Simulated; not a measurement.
SrZn₂As₂: do energies and stresses tell the same story?

Computed with an electronic-structure code, DFT PBE, scalar-relativistic, plane waves, PAW.

Settings: cutoff 420 eV, Γ-centred mesh 12×12×6 on the computed 5-atom cell, Gaussian smearing of 0.02 eV; no spin polarisation.

Relaxed cell: P-3m1, a = 4.256 Å, b = 4.256 Å, c = 7.311 Å, α = 90.00°, β = 90.00°, γ = 120.00°, 5 atoms in the primitive cell. Whether it is the stable form of this composition wasn't checked.

Energies at zero smearing and pressures from the stress tensor, at volumes with shape and atoms relaxed:
```tsv
V (Å³/atom)	E − E(first) (meV/atom)	P (GPa)
20.185	0.00	9.16
20.873	-32.98	6.28
21.562	-54.55	3.83
22.250	-66.45	1.76
22.938	-70.12	0.00
23.626	-66.81	-1.50
24.314	-57.56	-2.77
25.232	-37.53	-4.17
```

**Question.** Check P = −dE/dV between neighbouring volumes, and get the bulk modulus from the pressures alone.

**Answer.** With 1 eV/Å³ = 160.2 GPa:
```json
{"middle V (Å³/atom)": "20.529", "−ΔE/ΔV (GPa)": "7.678", "mean P (GPa)": "7.719"}
{"middle V (Å³/atom)": "21.217", "−ΔE/ΔV (GPa)": "5.023", "mean P (GPa)": "5.056"}
{"middle V (Å³/atom)": "21.906", "−ΔE/ΔV (GPa)": "2.769", "mean P (GPa)": "2.798"}
{"middle V (Å³/atom)": "22.594", "−ΔE/ΔV (GPa)": "0.855", "mean P (GPa)": "0.879"}
{"middle V (Å³/atom)": "23.282", "−ΔE/ΔV (GPa)": "-0.771", "mean P (GPa)": "-0.751"}
{"middle V (Å³/atom)": "23.970", "−ΔE/ΔV (GPa)": "-2.153", "mean P (GPa)": "-2.136"}
{"middle V (Å³/atom)": "24.773", "−ΔE/ΔV (GPa)": "-3.498", "mean P (GPa)": "-3.472"}
```

The two differ by 0.04 GPa at most. The mean of two end pressures misses the average over a step by about ΔV² P″/12, up to 0.04 GPa here; with that taken off 0.00 GPa remains. Around V = 22.938 Å³/atom, the two neighbours give B = −V ΔP/ΔV = 22.938 × 3.26 / 1.376 = 54.3 GPa, against B0 = 54.0 GPa from the Birch–Murnaghan fit of the energies.

Cost: 9 runs of about 16 core-minutes in all, on Arm Neoverse V2 (shared hosts).